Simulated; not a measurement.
## K2LaAgCl6, space group Fm-3m: a dry run that shows the plan, step by step

Program: an electronic-structure code through its Python package.

`k2laagcl6.xyz`
```text
10
Lattice="0.0 5.492533 5.492533 5.492533 0.0 5.492533 5.492533 5.492533 0.0" Properties=species:S:1:pos:R:3 pbc="T T T"
K     8.23879950    8.23879950    8.23879950
K     2.74626650    2.74626650    2.74626650
La    0.00000000    0.00000000    0.00000000
Ag    5.49253300    5.49253300    5.49253300
Cl    2.76019556    5.49253300    5.49253300
Cl    5.49253300    5.49253300    2.76019556
Cl    8.22487044    5.49253300    5.49253300
Cl    5.49253300    2.76019556    5.49253300
Cl    5.49253300    8.22487044    5.49253300
Cl    5.49253300    5.49253300    8.22487044
```

Interactive session:
```pycon
>>> import warnings
>>> import dft as az
>>> warnings.simplefilter("ignore", az.DeckWarning)
>>> k2laagcl6 = az.Crystal.from_extxyz("k2laagcl6.xyz")
>>> model = k2laagcl6.calculation()
>>> model = model.functional("pbesol")
>>> model = model.kpoints(density=2.5).occupations("fixed")
>>> session = model.session()
>>> print("features:", ", ".join(session.active_features))
features: AnyPaw, Paw, PbeFamilyXc, StepOccupations
>>> print("SCF threshold (eV):", session.dr2_threshold)
SCF threshold (eV): 1e-07
>>> planned = session.plan(dry_run=True)
>>> told = planned.describe()
>>> for name in ("ecut_ev", "ecutrho_ev", "n_bands", "nominal_top_band", "n_pw_range", "fft_dense", "fft_smooth", "n_sym_ops", "cell_volume_ang3"):
...     print(f"{name:18s} {told[name]}")
...
ecut_ev            420.0
ecutrho_ev         1680.0
n_bands            55
nominal_top_band   45
n_pw_range         [6423, 6481]
fft_dense          [54, 54, 54]
fft_smooth         [50, 54, 54]
n_sym_ops          48
cell_volume_ang3   331.39657861827556
>>> for notice in planned.prep()["deck_notices"]:
...     print("resolved:", notice["kind"])
...
resolved: cutoff_auto_derived
resolved: cutoff_auto_derived
resolved: n_bands_auto_derived
resolved: mixing_algorithm_auto_resolved
resolved: check_enabled
```

The structure comes from a database and needn't be a stable phase.

Time and hardware: the run behind this (10 atoms in its input) took 0.8 s (wall time) on one thread of Arm Neoverse V2. The host was shared, so the time is rough. The program was a development build.
